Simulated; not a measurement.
## Turning moments in EuNbO₃

The cell (10 atoms) is EuNbO₃ as an experimental structure (space group I4/mcm). Source: COD entry 1561462, which need not be the ambient phase.

```xyz
10
Lattice="-2.8434 2.8434 4.0257 2.8434 -2.8434 4.0257 2.8434 2.8434 -4.0257" Properties=species:S:1:pos:R:3 pbc="T T T"
Eu    0.0000    2.8434    2.0128
Eu    2.8434    0.0000    2.0128
Nb    0.0000    0.0000    0.0000
Nb    0.0000    0.0000    4.0257
O     1.3364    4.1799    0.0000
O     1.5070    1.3364    0.0000
O     1.5070   -1.3364    4.0257
O     1.3364    1.5070    4.0257
O     0.0000    0.0000    2.0128
O     0.0000    0.0000    6.0385
```

Numbers behind element symbols give the atom's place in this list.

All numbers below come from an electronic-structure code, DFT, PBE, PAW, plane waves, scalar-relativistic.

| Setting | Value |
| --- | --- |
| Plane-wave cutoff | 420 eV |
| k-point mesh | 2×2×3 (Γ-centred) |
| Occupations | Fermi–Dirac smearing, 0.1 eV |
| Valence electrons | 96 |

Site moments are integrals over atomic spheres and don't add up to the total.

Spin–orbit coupling is left out, so orbital moments of the f shell are missing. A semilocal functional without U tends to delocalise d and f electrons, and can give a metal where the real compound is an insulator.

The mesh is coarse, so energy differences (and at times their sign) aren't converged. The mesh has less symmetry than the lattice, which lowers the symmetry of the run.

Spins are non-collinear (locally collinear form of the functional); moments are vectors (x, y, z) in μB. Without spin–orbit coupling a common rotation of all moments costs nothing, so only their relative directions matter.

With 9 runs in all, an end need not be the lowest state of the cell.

Launched as:
```sh
dft run input.yaml --threads 4 --pin off --max-ram 9216MiB --backend cpu --events-out ev --progress --plain --runs-dir out
```

Machine: 4 threads of Arm Neoverse V1, with other jobs on the host.

A converged run took 22 to 560 s.

Starts tried: parallel moments along z; opposed moments ++-- along z; flat spiral with wave vector (0 1 0) of the cell; four moments along the body diagonals; moments ++-- canted by 10 degrees; moments in random directions; opposed moments +-+- along z; opposed moments +--- along z; parallel moments fanned out by 30 degrees.

Task: Which state comes out lowest, and is it collinear?

Result: Collinear: Eu1 (0.00, 0.00, 6.76), Eu2 (0.00, 0.00, 6.76) μB (all parallel), no gap. It was reached from: opposed moments ++-- along z; parallel moments along z; moments ++-- canted by 10 degrees; parallel moments fanned out by 30 degrees; moments in random directions; four moments along the body diagonals.
